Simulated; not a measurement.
The following input was run with an electronic-structure code.

```yaml
crystal:
  lattice:
    - [3.910869694, 0.0, 0.0]
    - [-1.955434847, 3.3869125059, 0.0]
    - [0.0, 0.0, 5.298709]
  atoms:
    - { symbol: Co, position: [0.0, 0.0, 0.0] }
    - { symbol: Co, position: [0.0, 0.0, 0.5] }
    - { symbol: Te, position: [0.3333333333, 0.6666666667, 0.25] }
    - { symbol: Te, position: [0.6666666667, 0.3333333333, 0.75] }
basis:
  ecutwfc: 420
kpoints:
  mp_grid: { grid: [12, 12, 8] }
hamiltonian:
  xc: lda
scf:
  occupations: { method: gaussian, width: 0.1 }
output:
  forces: true
  stress: true
  eigenvalues: true
relax:
  adjacent_minimum: "off"
  f_tol: 0.005
  max_steps: 50
  cell: { stress_tol: 0.05 }
```

It can be run as
```bash
dft run input.yaml --threads 1 --pin off --backend cpu --events-out ev --progress --plain --runs-dir out  # memory cap (--max-ram) not shown
```

Theory: DFT LDA, scalar-relativistic, plane waves, PAW.

From the run's log, abridged:

```
Pseudopotentials: kind: paw
Pseudopotential: Co, paw, valence charge 17, recommended cutoff 420 eV (normal)
Pseudopotential: Te, paw, valence charge 16, recommended cutoff 420 eV (normal)
Functional definition: SPW92
Crystal: 4 atoms, lattice volume = 70.185 Å³
Basis set: ecut = 420 eV, 1397 PW (Γ)
Bands: 40, of which v1, the nominal top of the filled ones, is band 33 counted from 1 (32 counted from 0)
Symmetry: 24 space group operations
Space group: P63/mmc (ITA 194), of the structure as read, at distance tolerance 4.1e-5 Å
k-points: 95 of 1152
Initial density: superposition of atomic densities (neutral atoms: chi_scale 0, normalization atom), corrected by the library's trained network
Initial wavefunctions: pseudopotential atomic-orbital guess
Functional: x = slater, c = lda
SCF iter   1: F=—  HF=-23780.385271 eV  |F-HF|=—  |Δ(HF+E_count)|=         —  Δρ=1.47e-2  dr2=7.44e-2  ethr=1.77e-3  ⟨swp⟩=6.0  Hψ=14477  notcnv=0
SCF iter   2: F=—  HF=-23780.375181 eV  |F-HF|=—  |Δ(HF+E_count)|=   1.01e-2  Δρ=5.34e-3  dr2=1.02e-2  ethr=1.13e-4  ⟨swp⟩=2.9  Hψ=6196  notcnv=0  defer=46
SCF iter   3: F=—  HF=-23780.373856 eV  |F-HF|=—  |Δ(HF+E_count)|=   1.33e-3  Δρ=1.33e-3  dr2=9.95e-4  ethr=1.55e-5  ⟨swp⟩=1.1  Hψ=3846  notcnv=0  defer=46
SCF iter   4: F=—  HF=-23780.373603 eV  |F-HF|=—  |Δ(HF+E_count)|=   2.52e-4  Δρ=2.68e-4  dr2=6.20e-5  ethr=1.51e-6  ⟨swp⟩=2.1  Hψ=4453  notcnv=0  defer=46
SCF iter   5: F=—  HF=-23780.373587 eV  |F-HF|=—  |Δ(HF+E_count)|=   1.64e-5  Δρ=1.06e-4  dr2=1.15e-5  ethr=9.40e-8  ⟨swp⟩=2.3  Hψ=5521  notcnv=0  defer=46
SCF iter   6: F=—  HF=-23780.373584 eV  |F-HF|=—  |Δ(HF+E_count)|=   3.55e-6  Δρ=4.71e-5  dr2=9.45e-7  ethr=1.74e-8  ⟨swp⟩=2.1  Hψ=5975  notcnv=0  defer=46
SCF iter   7: F=—  HF=-23780.373584 eV  |F-HF|=—  |Δ(HF+E_count)|=   3.07e-9  Δρ=2.46e-5  dr2=2.18e-7  ethr=1.52e-10  ⟨swp⟩=8.9  Hψ=17600  notcnv=0
SCF iter   8: F=-23780.373583 eV  HF=-23780.373583 eV  |F-HF|=6.40e-9  |Δ(HF+E_count)|=   3.01e-8  Δρ=8.40e-6  dr2=3.01e-8  ethr=1.52e-10  ⟨swp⟩=4.1  Hψ=12975  notcnv=0
SCF 1 converged in 8 iterations: F = -23780.373583 eV  dr2 = 3.01e-8
relax step   1: F+E_penalty+E_count = -23780.37358347 eV  Δ(F+E_penalty+E_count) = +0.000e0 eV  max|allowed force component| = 1.156e-18 eV/Å  Δτ_max = 0.0000 Å  P = -9.051 GPa  Ω = 70.185 Å³  (8 SCF iters, dr2 threshold 1.00e-7 eV, accepted)
Crystal: 4 atoms, lattice volume = 63.560 Å³
Basis set: ecut = 420 eV, 1253 PW (Γ)
Initial density: handed on by an earlier stage of this run
Initial wavefunctions: those handed on with the density
SCF iter   1: F=—  HF=-23780.569744 eV  |F-HF|=—  |Δ(HF+E_count)|=         —  Δρ=2.15e-2  dr2=3.73e-1  ethr=5.71e-4  ⟨swp⟩=1.1  Hψ=17649  notcnv=0
SCF iter   2: F=—  HF=-23780.536447 eV  |F-HF|=—  |Δ(HF+E_count)|=   3.33e-2  Δρ=1.07e-2  dr2=1.25e-1  ethr=5.65e-4  ⟨swp⟩=2.0  Hψ=4389  notcnv=0
SCF iter   3: F=—  HF=-23780.512803 eV  |F-HF|=—  |Δ(HF+E_count)|=   2.36e-2  Δρ=3.32e-3  dr2=1.09e-2  ethr=1.90e-4  ⟨swp⟩=1.7  Hψ=4024  notcnv=0
SCF iter   4: F=—  HF=-23780.511681 eV  |F-HF|=—  |Δ(HF+E_count)|=   1.12e-3  Δρ=1.39e-3  dr2=7.70e-4  ethr=1.65e-5  ⟨swp⟩=1.9  Hψ=4536  notcnv=0
SCF iter   5: F=—  HF=-23780.511688 eV  |F-HF|=—  |Δ(HF+E_count)|=   7.74e-6  Δρ=4.22e-4  dr2=1.08e-4  ethr=1.17e-6  ⟨swp⟩=2.0  Hψ=4449  notcnv=0  defer=2
SCF iter   6: F=—  HF=-23780.511695 eV  |F-HF|=—  |Δ(HF+E_count)|=   6.30e-6  Δρ=1.30e-4  dr2=1.47e-5  ethr=1.64e-7  ⟨swp⟩=2.0  Hψ=6049  notcnv=0  defer=2
SCF iter   7: F=—  HF=-23780.511693 eV  |F-HF|=—  |Δ(HF+E_count)|=   1.97e-6  Δρ=6.22e-5  dr2=2.80e-6  ethr=2.23e-8  ⟨swp⟩=2.8  Hψ=6926  notcnv=0  defer=2
SCF iter   8: F=-23780.511692 eV  HF=-23780.511692 eV  |F-HF|=9.44e-8  |Δ(HF+E_count)|=   4.67e-7  Δρ=1.76e-5  dr2=1.84e-7  ethr=6.06e-10  ⟨swp⟩=4.6  Hψ=16379  notcnv=0
SCF 2 converged in 8 iterations: F = -23780.511692 eV  dr2 = 1.84e-7
relax step   2: F+E_penalty+E_count = -23780.51169222 eV  Δ(F+E_penalty+E_count) = -1.381e-1 eV  max|allowed force component| = 9.252e-18 eV/Å  Δτ_max = 0.0000 Å  P = +3.841 GPa  Ω = 63.560 Å³  energy of the carried Pulay correction = +4.553e-3 eV  (8 SCF iters, dr2 threshold 4.00e-7 eV, accepted)
Crystal: 4 atoms, lattice volume = 65.396 Å³
Basis set: ecut = 420 eV, 1265 PW (Γ)
SCF iter   1: F=—  HF=-23780.534469 eV  |F-HF|=—  |Δ(HF+E_count)|=         —  Δρ=6.63e-3  dr2=3.50e-2  ethr=5.37e-5  ⟨swp⟩=1.0  Hψ=16942  notcnv=0
SCF iter   2: F=—  HF=-23780.531531 eV  |F-HF|=—  |Δ(HF+E_count)|=   2.94e-3  Δρ=3.29e-3  dr2=1.16e-2  ethr=5.30e-5  ⟨swp⟩=1.0  Hψ=3800  notcnv=0
SCF iter   3: F=—  HF=-23780.529453 eV  |F-HF|=—  |Δ(HF+E_count)|=   2.08e-3  Δρ=1.01e-3  dr2=1.04e-3  ethr=1.76e-5  ⟨swp⟩=1.1  Hψ=3805  notcnv=0
SCF iter   4: F=—  HF=-23780.529357 eV  |F-HF|=—  |Δ(HF+E_count)|=   9.63e-5  Δρ=4.13e-4  dr2=7.07e-5  ethr=1.57e-6  ⟨swp⟩=2.0  Hψ=4417  notcnv=0
SCF iter   5: F=—  HF=-23780.529344 eV  |F-HF|=—  |Δ(HF+E_count)|=   1.28e-5  Δρ=1.23e-4  dr2=9.63e-6  ethr=1.07e-7  ⟨swp⟩=2.0  Hψ=4138  notcnv=0
SCF iter   6: F=—  HF=-23780.529344 eV  |F-HF|=—  |Δ(HF+E_count)|=   3.94e-7  Δρ=3.62e-5  dr2=1.26e-6  ethr=1.46e-8  ⟨swp⟩=2.1  Hψ=6382  notcnv=0
SCF iter   7: F=-23780.529343 eV  HF=-23780.529344 eV  |F-HF|=1.46e-7  |Δ(HF+E_count)|=   1.57e-7  Δρ=1.83e-5  dr2=2.62e-7  ethr=6.06e-10  ⟨swp⟩=5.1  Hψ=14840  notcnv=0
SCF 3 converged in 7 iterations: F = -23780.529343 eV  dr2 = 2.62e-7
relax step   3: F+E_penalty+E_count = -23780.52934342 eV  Δ(F+E_penalty+E_count) = -1.765e-2 eV  max|allowed force component| = 2.024e-18 eV/Å  Δτ_max = 0.0000 Å  P = -0.533 GPa  Ω = 65.396 Å³  energy of the carried Pulay correction = +3.244e-3 eV  (7 SCF iters, dr2 threshold 4.00e-7 eV, accepted)
Crystal: 4 atoms, lattice volume = 65.158 Å³
SCF iter   1: F=—  HF=-23780.530003 eV  |F-HF|=—  |Δ(HF+E_count)|=         —  Δρ=8.53e-4  dr2=6.04e-4  ethr=9.17e-7  ⟨swp⟩=2.0  Hψ=16177  notcnv=0
SCF iter   2: F=—  HF=-23780.529964 eV  |F-HF|=—  |Δ(HF+E_count)|=   3.90e-5  Δρ=4.36e-4  dr2=2.10e-4  ethr=9.15e-7  ⟨swp⟩=1.0  Hψ=3800  notcnv=0
SCF iter   3: F=—  HF=-23780.529917 eV  |F-HF|=—  |Δ(HF+E_count)|=   4.73e-5  Δρ=1.11e-4  dr2=1.41e-5  ethr=3.18e-7  ⟨swp⟩=1.1  Hψ=3812  notcnv=0
SCF iter   4: F=—  HF=-23780.529916 eV  |F-HF|=—  |Δ(HF+E_count)|=   8.54e-7  Δρ=5.32e-5  dr2=1.19e-6  ethr=2.13e-8  ⟨swp⟩=2.0  Hψ=4952  notcnv=0
SCF iter   5: F=-23780.529916 eV  HF=-23780.529916 eV  |F-HF|=8.48e-8  |Δ(HF+E_count)|=   1.58e-8  Δρ=1.42e-5  dr2=1.74e-7  ethr=1.80e-9  ⟨swp⟩=1.0  Hψ=3800  notcnv=0
SCF iter   6: F=-23780.529916 eV  HF=-23780.529916 eV  |F-HF|=1.28e-8  |Δ(HF+E_count)|=   2.16e-8  Δρ=5.59e-6  dr2=2.83e-8  ethr=2.63e-10  ⟨swp⟩=2.8  Hψ=11972  notcnv=0
SCF 4 converged in 6 iterations: F = -23780.529916 eV  dr2 = 2.83e-8
relax step   4: F+E_penalty+E_count = -23780.52991573 eV  Δ(F+E_penalty+E_count) = -5.723e-4 eV  max|allowed force component| = 2.891e-18 eV/Å  Δτ_max = 0.0000 Å  P = -0.007 GPa  Ω = 65.158 Å³  energy of the carried Pulay correction = +3.411e-3 eV  (6 SCF iters, dr2 threshold 4.00e-7 eV, accepted)
Initial wavefunctions: pseudopotential atomic-orbital guess (no wavefunctions were taken with the density)
SCF iter   1: F=—  HF=-23780.527218 eV  |F-HF|=—  |Δ(HF+E_count)|=         —  Δρ=2.76e-4  dr2=8.34e-6  ethr=1.11e-7  ⟨swp⟩=3.2  Hψ=24017  notcnv=0
SCF iter   2: F=—  HF=-23780.527218 eV  |F-HF|=—  |Δ(HF+E_count)|=   7.96e-8  Δρ=1.93e-4  dr2=7.99e-6  ethr=1.26e-8  ⟨swp⟩=2.0  Hψ=6659  notcnv=0
SCF iter   3: F=—  HF=-23780.527212 eV  |F-HF|=—  |Δ(HF+E_count)|=   5.94e-6  Δρ=3.08e-5  dr2=1.80e-7  ethr=1.21e-8  ⟨swp⟩=2.0  Hψ=3990  notcnv=0
SCF iter   4: F=—  HF=-23780.527216 eV  |F-HF|=—  |Δ(HF+E_count)|=   3.59e-6  Δρ=4.41e-6  dr2=5.81e-9  ethr=2.73e-10  ⟨swp⟩=2.0  Hψ=6946  notcnv=0
SCF iter   5: F=—  HF=-23780.527216 eV  |F-HF|=—  |Δ(HF+E_count)|=   2.76e-8  Δρ=2.75e-6  dr2=3.69e-9  ethr=8.80e-12  ⟨swp⟩=2.0  Hψ=6962  notcnv=0
SCF iter   6: F=—  HF=-23780.527216 eV  |F-HF|=—  |Δ(HF+E_count)|=  2.51e-10  Δρ=5.80e-7  dr2=2.07e-10  ethr=5.60e-12  ⟨swp⟩=2.0  Hψ=6170  notcnv=0
SCF iter   7: F=-23780.527216 eV  HF=-23780.527216 eV  |F-HF|=1.09e-11  |Δ(HF+E_count)|=  2.18e-11  Δρ=1.89e-7  dr2=2.96e-11  ethr=1.00e-12  ⟨swp⟩=4.1  Hψ=11974  notcnv=0
SCF 5 converged in 7 iterations: F = -23780.527216 eV  dr2 = 2.96e-11
SCF converged after 7 iterations
Free energy (F): -23780.527216 eV
Harris-Foulkes:  -23780.527216 eV  (|F-HF|=1.09e-11)
Internal energy: -23780.511297 eV  (E = F + TS)
E sigma→0 (E₀):  -23780.519256 eV
Entropy (-TS):   -0.015919 eV (-3.980 meV/atom)
Fermi energy:    16.969577 eV
--- Per-component energies (eV) ---
  E_band       = -829.795339
  E_kinetic    = 1285.979879
  E_local      = -8368.714655  (includes V_loc(G=0)·N_el)
  E_nonlocal   = 325.296623
  E_hartree    = 4159.016417
  E_xc         = -566.980546
  E_vxc        = -624.456082  (∫ρ·V_xc dr)
  E_paw        = -11938.020069  (= ΣΔE_a)
  E_vpaw       = -1765.933067  (= ΣTr[D̂ρ^β])
  E_aug_tail   = -0.000463  (compensation charges beyond the density's cutoff)
  E_ewald      = -8679.282307
  E_core_change = 2.193824  (= ΣΔE_core)
  E_smearing   = -0.015919  (= −TS)
--- Forces (eV/Å), atoms counted from 1 ---
  atom   1  Co     0.00000000     0.00000000     0.00000000
  atom   2  Co     0.00000000     0.00000000     0.00000000
  atom   3  Te     0.00000000     0.00000000     0.00000000
  atom   4  Te     0.00000000     0.00000000     0.00000000
--- Stress (GPa, compression-positive) ---
       -0.047396       0.000000       0.000000
        0.000000      -0.047396       0.000000
        0.000000       0.000000      -0.046367
  P = ⅓ Tr σ = -0.0471 GPa (-0.471 kbar)
--- Band table (eV; the first three rows and the last of 95) ---
  k-point 0: bands = ["-76.9107", "-76.8978", "-40.7527", "-40.6467", "-40.6467", "-40.6335", "-40.6335", "-40.6220", "-20.8268", "-20.8268", "-20.8128", "-20.8085", "-20.7954", "-20.7954", "-20.7948", "-20.7948", "-20.7935", "-20.7935", "1.7309", "5.4688", "9.2876", "12.2110", "12.2110", "13.9301", "14.6494", "14.6494", "15.1644", "15.1644", "16.0638", "16.0638", "16.2030", "16.2030", "17.5725", "18.5536", "19.2432", "19.2816", "19.2816", "22.1581", "22.4527", "22.4527"]
  k-point 1: bands = ["-76.9102", "-76.8983", "-40.7477", "-40.6462", "-40.6462", "-40.6340", "-40.6340", "-40.6270", "-20.8260", "-20.8260", "-20.8126", "-20.8086", "-20.7992", "-20.7992", "-20.7932", "-20.7932", "-20.7921", "-20.7921", "1.8134", "5.1418", "9.7266", "12.2748", "12.2748", "13.9762", "14.6915", "14.6915", "14.8354", "14.8354", "15.9158", "15.9158", "16.6404", "16.6404", "17.3651", "18.1187", "19.2425", "19.2425", "19.4800", "22.3637", "22.4096", "22.4096"]
  k-point 2: bands = ["-76.9088", "-76.8997", "-40.7336", "-40.6447", "-40.6447", "-40.6412", "-40.6354", "-40.6354", "-20.8236", "-20.8236", "-20.8121", "-20.8090", "-20.8042", "-20.8042", "-20.7924", "-20.7924", "-20.7904", "-20.7904", "2.0593", "4.4428", "10.7491", "12.4638", "12.4638", "14.0637", "14.2606", "14.2606", "14.8142", "14.8142", "15.7344", "15.7344", "16.9183", "17.1734", "17.2854", "17.2854", "19.1135", "19.1135", "20.0432", "22.3462", "22.3462", "22.6580"]
  k-point 94: bands = ["-76.9042", "-76.9042", "-40.6874", "-40.6874", "-40.6413", "-40.6413", "-40.6410", "-40.6410", "-20.8216", "-20.8216", "-20.8132", "-20.8132", "-20.7964", "-20.7964", "-20.7900", "-20.7900", "-20.7896", "-20.7896", "4.6495", "4.6495", "10.0638", "10.0638", "10.7873", "10.7873", "13.7179", "13.7179", "15.2653", "15.2653", "15.4104", "15.4104", "15.9908", "15.9908", "16.1781", "16.1781", "19.8808", "19.8808", "23.0501", "23.0501", "23.9265", "23.9265"]
--- Relaxed structure (4 steps of the walk, 4 accepted, 1 SCFs on fresh bases) ---
  F+E_penalty+E_count = -23780.52721578 eV   max|allowed force component| = 2.891e-18 eV/Å   (the final SCF, on the basis selected at the relaxed cell)
  cell:  # Å, volume = 65.1580 Å³
    - [3.81887626, 0.0, 0.0]
    - [-1.90943813, 3.30724386, 0.0]
    - [0.0, 0.0, 5.15900213]
  atoms:
    - { symbol: Co, position: [0.0, 0.0, 0.0] }
    - { symbol: Co, position: [0.0, 0.0, 0.5] }
    - { symbol: Te, position: [0.33333333, 0.66666666, 0.25] }
    - { symbol: Te, position: [0.66666666, 0.33333333, 0.75] }
```

The relaxation met its thresholds.

Spin polarisation was left out, and a magnetic state may lie lower.

Time and hardware: the LDA cell relaxation behind this (4 atoms in its input) took 86 s (wall time) on one thread (processor not recorded). The program was a development build.
